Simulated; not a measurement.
All-electron card of KYbS$_{2}$

```yaml
crystal:
  lattice:
    - [1.98075, 1.14359, 7.27000]
    - [-1.98075, 1.14359, 7.27000]
    - [0.00000, -2.28717, 7.27000]
  atoms:
    - { symbol: K, position: [0.00000, 0.00000, 0.00000] }
    - { symbol: Yb, position: [0.50000, 0.50000, 0.50000] }
    - { symbol: S, position: [0.23346, 0.23346, 0.23346] }
    - { symbol: S, position: [0.76654, 0.76654, 0.76654] }
```

Atoms are numbered in the order listed.

The conventional cell has a = 3.962 Å, b = 3.962 Å, c = 21.810 Å, α = 90.00°, β = 90.00°, γ = 120.00°. Around K (atom 1) lie 6 S at 3.16 Å. Yb (atom 2) is surrounded by 6 S at 2.71 Å. S (atom 3) is surrounded by 3 Yb at 2.71 Å.

The cell is a measured one (Crystallography Open Database entry 2020016); the temperature and pressure of the measurement aren't taken into account, and nothing was relaxed.

Where the f shell is localised, expect the real compound to differ from this run without U.

No spin–orbit coupling, which matters for the heavy atoms here.

All numbers are computed: DFT, PBE, all-electron LAPW, scalar-relativistic; DFT, PBE, PAW with the program's default frozen-core files, scalar-relativistic.

For LAPW: a Γ-centred 12×12×12 k mesh, Fermi–Dirac smearing of 0.08 eV, basis error target 0.5 meV/atom, no spin polarisation. PAW takes a cutoff of 420 eV at this cell. The runs share mesh, smearing and spin set-up. Values come from LAPW unless marked.

```yaml
Stress_xx_yy_zz_compression_positive: 2.38, 2.38, 2.02 GPa
Pressure_at_this_cell: 2.26 GPa
Band_gap: "none: with an odd electron count and no spin polarisation the bands can't all be full, a metal in this set-up (spin order or a larger cell could open a gap)"
Löwdin_charges_with_0.13_e_of_the_cell_spilling_out_of_the_atomic_basis_so_their_sizes_and_signs_hang_on_that_basis: K1 0.80, Yb2 0.19, S3 -0.43 e
Largest_force: 0.166 eV/Å on S3
Volume_per_atom: 24.70 Å³
```

Problem. Bader charges (from the PAW run): what does the calculation give?

Solution. K1 +0.78, Yb2 +1.70, S3 -1.24 e.

Problem. Give the computed value. Density of states at the Fermi level (0.2 eV bin).

Solution. 4.57 states/eV per cell.

Of two timed runs behind this (inputs of 4 atoms), the shorter took 51 s of wall time and the longer 3.6 min, on one thread (processor not recorded). The program was a development build.
